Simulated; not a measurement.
**Cu: competing structures**

Method: DFT r2SCAN, scalar-relativistic, plane waves, PAW. Settings: cutoff 500 eV, Γ-centred meshes no coarser than 0.19 Å⁻¹ for metals and 0.3 Å⁻¹ for insulators (2π included), Gaussian smearing.

All energies are static (0 K, no zero-point motion). Larger cells and other orderings weren't all tried, so the list isn't exhaustive. The k mesh leaves about 4 meV/atom of noise in metals. Weakly bound directions are ill-defined at this level, which has no dispersion term (Cu P-3m1). No run is spin-polarised.

```
 #                    started from         space group  atoms  V (Å³/atom)  ΔE (meV/atom)  gap on mesh (eV)
 1                   database cell     Fm-3m (No. 225)      1         11.4              0              0.00
 2                   database cell  P6_3/mmc (No. 194)      4         11.4              6              0.00
 3              samarium (9R) type      R-3m (No. 166)      3         11.4              7              0.00
 4                   database cell  P6_3/mmc (No. 194)      2         11.4             10              0.00
 5                        bcc type     Im-3m (No. 229)      1         11.5             38              0.00
 6                      omega type    P6/mmm (No. 191)      3         11.6             83              0.00
 7        beta-tungsten (A15) type     Pm-3n (No. 223)      8         11.7            110              0.00
 8                   database cell       Cmcm (No. 63)      2         12.0            156              0.00
 9  black phosphorus type, changed       Fmmm (No. 69)      2         12.0            178              0.00
10                   database cell     P-3m1 (No. 164)      6         22.2            179              0.00
11           simple hexagonal type    P6/mmm (No. 191)      1         12.4            290              0.00
12                   beta-tin type  I4_1/amd (No. 141)      2         12.6            355              0.00
13               simple cubic type     Pm-3m (No. 221)      1         13.3            508              0.00
14                    diamond type     Fd-3m (No. 227)      2         18.1           1128              0.00
```

The lowest structure: Space group Fm-3m (No. 225), cubic, a = 3.577 Å. Cu is coordinated by 12 Cu at 2.53 Å.

```cif
data_structure
_symmetry_space_group_name_H-M 'Fm-3m'
_symmetry_Int_Tables_number 225
_cell_length_a 3.5769
_cell_length_b 3.5769
_cell_length_c 3.5769
_cell_angle_alpha 90.000
_cell_angle_beta 90.000
_cell_angle_gamma 90.000
_cell_volume 45.76
loop_
_atom_site_label
_atom_site_type_symbol
_atom_site_symmetry_multiplicity
_atom_site_Wyckoff_symbol
_atom_site_fract_x
_atom_site_fract_y
_atom_site_fract_z
_atom_site_occupancy
Cu1 Cu 4 a 0.00000 0.00000 0.00000 1
```

The second: Space group P6_3/mmc (No. 194), hexagonal, a = 2.524 Å, c = 8.295 Å. Around Cu on Wyckoff site a (2 atoms of the primitive cell) lie 12 Cu at 2.52–2.53 Å; Cu on Wyckoff site c (2 atoms of the primitive cell) is coordinated by 12 Cu at 2.52–2.53 Å.

Cost: 28 of the runs behind this (r2SCAN cell relaxation) took 3.1 s to 6.6 min of wall time each (median 48 s), on 1 to 8 threads of various AMD EPYC, Arm Neoverse and Intel Xeon processors (where recorded). Some hosts were shared, so the times are rough. The program was a development build.
